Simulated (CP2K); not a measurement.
YN in CP2K: convergence with cutoff ry

Input of the first run (cutoff ry 90 Ry); the others differ in this setting and in those tied to it:

The input yn_converge.inp:

```
&GLOBAL
  PROJECT yn_converge
  RUN_TYPE ENERGY_FORCE
  PRINT_LEVEL LOW
&END GLOBAL
&FORCE_EVAL
  METHOD QS
  STRESS_TENSOR ANALYTICAL
  &DFT
    BASIS_SET_FILE_NAME BASIS_MOLOPT_UZH
    POTENTIAL_FILE_NAME GTH_POTENTIALS
    &MGRID
      CUTOFF 90
      REL_CUTOFF 60
      NGRIDS 5
    &END MGRID
    &QS
      METHOD GPW
      EPS_DEFAULT 1.0E-9
    &END QS
    &KPOINTS
      SCHEME MONKHORST-PACK 7 7 7
      GAMMA_CENTERED T
      SYMMETRY T
      SYMMETRY_BACKEND SPGLIB
    &END KPOINTS
    &SCF
      SCF_GUESS ATOMIC
      EPS_SCF 1.0E-6
      MAX_SCF 100
      ADDED_MOS 13
      CHOLESKY OFF
      EPS_EIGVAL 1.0E-7
      &DIAGONALIZATION ON
        ALGORITHM STANDARD
      &END DIAGONALIZATION
      &MIXING ON
        METHOD BROYDEN_MIXING
        ALPHA 0.4
        BETA 1.5
        NBUFFER 8
      &END MIXING
      &SMEAR ON
        METHOD FERMI_DIRAC
        ELECTRONIC_TEMPERATURE [K] 580.226
      &END SMEAR
    &END SCF
    &XC
      &XC_FUNCTIONAL
        &LDA_X
        &END LDA_X
        &LDA_C_PW
        &END LDA_C_PW
      &END XC_FUNCTIONAL
    &END XC
    &PRINT
      &KPOINTS ON
      &END KPOINTS
      &MULLIKEN ON
      &END MULLIKEN
      &MO ON
        ENERGIES T
        OCCUPATION_NUMBERS T
        &EACH
          QS_SCF 0
        &END EACH
        ADD_LAST NUMERIC
      &END MO
    &END PRINT
  &END DFT
  &SUBSYS
    &CELL
      A 3.7448276137 0.0000000000 0.0000000000
      B 1.8724138068 3.2431158462 0.0000000000
      C 1.8724138068 1.0810386154 3.0576389427
      PERIODIC XYZ
    &END CELL
    &COORD
      SCALED
      Y   0.0000000000 0.0000000000 0.0000000000
      N   0.2500000000 0.2500000000 0.2500000000
    &END COORD
    &KIND Y
      BASIS_SET TZVP-MOLOPT-PBE-GTH-q11
      POTENTIAL GTH-PADE-q11
    &END KIND
    &KIND N
      BASIS_SET TZVP-MOLOPT-PBE-GTH-q5
      POTENTIAL GTH-PADE-q5
    &END KIND
    &PRINT
      &ATOMIC_COORDINATES ON
      &END ATOMIC_COORDINATES
      &CELL ON
      &END CELL
      &SYMMETRY ON
      &END SYMMETRY
    &END PRINT
  &END SUBSYS
  &PRINT
    &FORCES ON
    &END FORCES
    &STRESS_TENSOR ON
    &END STRESS_TENSOR
  &END PRINT
&END FORCE_EVAL
```

Potentials or basis: GTH_POTENTIALS Y GTH-PADE-q11, N GTH-PADE-q5; TZVP-MOLOPT-PBE-GTH basis.

The run is started by

```bash
$ OMP_NUM_THREADS=1 cp2k.psmp -i yn_converge.inp -o yn_converge.out
```

The cell comes from a database or a generator and needn't be the stable form of this composition.

Hardware: 1 thread of Intel(R) Xeon(R) 6975P-C (Granite Rapids), on a shared host.

Q: The values tried are 90 Ry, 140 Ry, 190 Ry, 250 Ry, 320 Ry, 380 Ry, 450 Ry, 560 Ry, 720 Ry, loosest first. From which on does the energy stay within 1 meV/atom of the tightest run that finished?

A: From 140 Ry on.

| cutoff ry | energy less the tightest run, at zero smearing (meV/atom) | pressure (GPa) | SCF cycles | CPU time (s) | peak memory (GiB) |
| --- | --- | --- | --- | --- | --- |
| 90 Ry | -1.98 | -7.49 | 14 | 49 | 0.3 |
| 140 Ry | 0.21 | -7.43 | 14 | 44 | 0.29 |
| 190 Ry | -0.82 | -7.41 | 14 | 47 | 0.3 |
| 250 Ry | -0.40 | -7.42 | 14 | 51 | 0.32 |
| 320 Ry | 0.03 | -7.43 | 14 | 48 | 0.34 |
| 380 Ry | 0.03 | -7.43 | 14 | 48 | 0.34 |
| 450 Ry | -0.06 | -7.43 | 14 | 46 | 0.36 |
| 560 Ry | 0.03 | -7.43 | 14 | 49 | 0.38 |
| 720 Ry | 0.00 | -7.43 | 14 | 53 | 0.44 |

Against the tightest run, the pressure stays within 0.1 GPa from 90 Ry on. The tightest run that finished is the yardstick and may itself not be fully converged.

Caveat, for the tightest run too: the basis of atomic orbitals isn't converged, which shifts pressures, moduli and gaps.
